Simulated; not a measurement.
## Ta₂O₅ (P2/m), a sublattice moved along a line

Theory: DFT r2SCAN, scalar-relativistic, plane waves, PAW. The runs took a 500 eV cutoff, a Γ-centred 6×6×4 mesh and Gaussian smearing (0.05 eV). Spin–orbit coupling is left out, which can shift energies with elements as heavy as these. No spin polarisation. Energies are free energies at this smearing, counted from the undisturbed cell; pressure is positive in compression.

Zero of the scan (relaxed at this level; it needn't be the usual structure):

```yaml
crystal:
  lattice:
    - [3.83777, 0.00000, -0.03034]
    - [0.00000, 3.85791, 0.00000]
    - [-1.86878, 0.00000, 6.53215]
  atoms:
    - { symbol: Ta, position: [0.64567, 0.00000, 0.79142] }
    - { symbol: Ta, position: [0.35433, 0.00000, 0.20858] }
    - { symbol: O, position: [0.64929, 0.50000, 0.79890] }
    - { symbol: O, position: [0.35071, 0.50000, 0.20110] }
    - { symbol: O, position: [0.18506, 0.00000, 0.87023] }
    - { symbol: O, position: [0.81494, 0.00000, 0.12977] }
    - { symbol: O, position: [0.50000, 0.00000, 0.50000] }
```

Every O atom is moved by x along the Cartesian unit vector (0.707, -0.707, 0.000); the cell and all other atoms stay fixed.

| x (Å) | ΔE (meV/cell) |
| --- | --- |
| -0.1000 | 53.1 |
| -0.0500 | 11.5 |
| 0.0000 | 0.0 |
| 0.0125 | 0.7 |
| 0.0250 | 2.8 |
| 0.0375 | 6.3 |
| 0.0625 | 18.5 |
| 0.0750 | 27.6 |
| 0.0875 | 39.0 |

Task: Predict the pressure (GPa) at each point.

Result:
| x (Å) | pressure (GPa) |
| --- | --- |
| -0.1000 | 1.2 |
| -0.0500 | 0.3 |
| 0.0000 | 0.0 |
| 0.0125 | 0.0 |
| 0.0250 | 0.1 |
| 0.0375 | 0.2 |
| 0.0625 | 0.5 |
| 0.0750 | 0.7 |
| 0.0875 | 0.9 |

Cost: 9 of the runs behind this (r2SCAN single point; inputs of 7 atoms) needed 9.2 to 33 s of wall time each (median 24 s), on 2 threads of Intel Xeon 6975P-C (Granite Rapids) or Intel Xeon Platinum 8259CL (Skylake/Cascade Lake). Launch command: `dft run input.yaml --threads 2 --pin off --max-ram 5120MiB --backend cpu --events-out ev --progress --plain --runs-dir out`. The hosts were shared, so the times are rough. The program was a development build.
